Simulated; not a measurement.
Crystal: CsI.

```
Cs I
1.0
     4.56670    0.00000    0.00000
     0.00000    4.56670    0.00000
     0.00000    0.00000    4.56670
Cs I
1 1
Direct
  0.00000 0.00000 0.00000
  0.50000 0.50000 0.50000
```

Program: an electronic-structure code. Alike in all runs: task band structure; no spin polarisation; cell as given; k mesh 6 × 6 × 6; cutoff (eV) 420; smearing fermi-dirac 0.05 eV.

**Question.** Order these runs on this cell by their pressure, lowest first.
A. level exchange-only PBE; potentials or basis built-in PAW
B. level LDA; potentials or basis built-in PAW
C. level PBE; potentials or basis built-in PAW polarizable

**Answer.** B (-1.4 GPa), C (0.8 GPa), A (4.2 GPa).

Caveats: the PAW data sets come from PBE, with cores solved anew for the run's functional, which leaves a small shift of forces and pressure (some runs).

Timing: 3 timed runs behind this (inputs of 2 atoms) needed 2.4 to 3 s of wall time each, on 2 threads of Arm Neoverse V2. The hosts were shared, so the times are rough. The program was a development build.
